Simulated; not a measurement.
# PbO (Litharge) under changes of volume

One of the cells (19.940 Å³/atom); the others are scaled copies at fixed shape and fractional positions:

```
Pb O
1.0
     3.99000    0.00000    0.00000
     0.00000    3.99000    0.00000
     0.00000    0.00000    5.01000
Pb O
2 2
Direct
  0.50000 0.00000 0.76000
  0.00000 0.50000 0.24000
  0.50000 0.50000 0.00000
  0.00000 0.00000 0.00000
```

* Program: an electronic-structure code
* Functional: r2SCAN
* Potentials or basis: all-electron LAPW, scalar-relativistic
* Cutoff: 294 eV (chosen from the basis error)
* Basis error allowed: 0.002 eV/atom
* k mesh: 7 × 7 × 6
* Occupations: fermi-dirac, width 0.05 eV
* Spin: no spin polarisation

| volume (Å³/atom) | energy over the lowest point (meV/atom) | pressure (GPa) | gap on the mesh (eV) | largest force (eV/Å) |
| --- | --- | --- | --- | --- |
| 18.744 | 18.91 | 5.7 | 1.60 | 0.479 |
| 19.142 | 7.50 | 3.5 | 1.64 | 0.163 |
| 19.541 | 1.38 | 1.5 | 1.68 | 0.129 |
| 19.940 | 0.00 | -0.3 | 1.71 | 0.400 |
| 20.339 | 2.85 | -1.9 | 1.74 | 0.650 |
| 20.738 | 9.51 | -3.4 | 1.77 | 0.882 |
| 21.136 | ? | ? | ? | ? |

What does the run at 21.136 Å³/atom give?

Energy over the lowest point 19.55 meV/atom; pressure -4.7 GPa; gap on the mesh 1.79 eV; largest force 1.098 eV/Å.

Worked out: A Birch-Murnaghan fit of order 3 (a polynomial in V^(-2/3)) to the other rows has its minimum at 19.86 Å³/atom with B0 = V·E''(V) = 87 GPa and B' = 4.6 at fixed shape and positions, which overstates the stiffness. It gives 19.52 meV/atom at 21.136 Å³/atom, against the run's 19.55, and -dE/dV = -4.7 GPa, against -4.7. A straight line through the other rows of the gap, of slope 1.67 eV per unit of ln V, extrapolates to 1.80 eV, against the run's 1.79.

Energies are extrapolated to zero smearing.

Caveats: spin-orbit coupling is left out, which as a rule narrows the gap of such compounds by several tenths of an eV; an odd mesh through Γ misses points on the zone boundary, where band edges often lie; forces of over 1 eV/Å show positions far from the minimum, so gaps and moduli don't describe the material at rest (some runs).

The runs don't all hold the same shells in valence.

Timing: 7 timed runs behind this (r2SCAN single point; inputs of 4 atoms) took 58 to 76 s of wall time each (median 61 s), on 2 threads of AMD EPYC 7R43 (Zen 3). Launch command: `dft run input.yaml --threads 2 --pin off --max-ram 6144MiB --backend cpu --events-out ev --progress --plain --runs-dir out`. The hosts were shared, so the times are rough. The program was a development build.
